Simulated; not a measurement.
ZrSiS:

```
CELL_PARAMETERS angstrom
3.54400 0.00000 0.00000
0.00000 3.54400 0.00000
0.00000 0.00000 8.05500
ATOMIC_POSITIONS crystal
Zr 0.50000 0.00000 0.72750
Zr 0.00000 0.50000 0.27250
S 0.50000 0.00000 0.37800
S 0.00000 0.50000 0.62200
Si 0.50000 0.50000 0.00000
Si 0.00000 0.00000 0.00000
```

```yaml
Program: an electronic-structure code
Task: relaxation of cell and atoms
Functional: PBE
Potentials_or_basis: built-in PAW
Cutoff: "420 eV (not typed: the program's choice for these potentials)"
k_mesh: 8 × 8 × 4
Occupations: fermi-dirac, width 0.05 eV
Spin: no spin polarisation
```

At the start: volume 16.86 Å³/atom.

Where does the relaxation end?

It ends after 6 steps and the volume is 17.13 Å³/atom (+1.6 %); space group P4/nmm (No. 129, to 0.05 Å).

Step by step:
```tsv
step	energy change (eV)	largest force (eV/Å)	volume (Å³)
1	0.0000	0.3230	101.17
2	-0.0068	0.2692	103.73
3	-0.0185	0.0482	103.08
4	-0.0191	0.0065	102.71
5	-0.0192	0.0039	102.81
6	-0.0194	0.0038	102.81
```

Final structure:
```
CELL_PARAMETERS angstrom
3.55125 0.00000 0.00000
0.00000 3.55125 0.00000
0.00000 0.00000 8.15197
ATOMIC_POSITIONS crystal
Zr 0.50000 0.00000 0.73128
Zr 0.00000 0.50000 0.26872
S 0.50000 0.00000 0.37799
S 0.00000 0.50000 0.62201
Si 0.50000 0.50000 0.00000
Si 0.00000 0.00000 0.00000
```

Caveat: the plane-wave basis is chosen anew once the cell has moved, so the energies of steps on either side of that aren't comparable.

Cost: the PBE cell relaxation behind this (6 atoms in its input) needed 32 s (wall time) on 2 threads of Intel Xeon at 2.7 GHz, with a peak memory of 0.49 GiB. Command: `dft run input.yaml --threads 2 --pin off --max-ram 5632MiB --backend cpu --events-out ev --progress --plain --runs-dir out`. The host was shared, and the program was a development build.
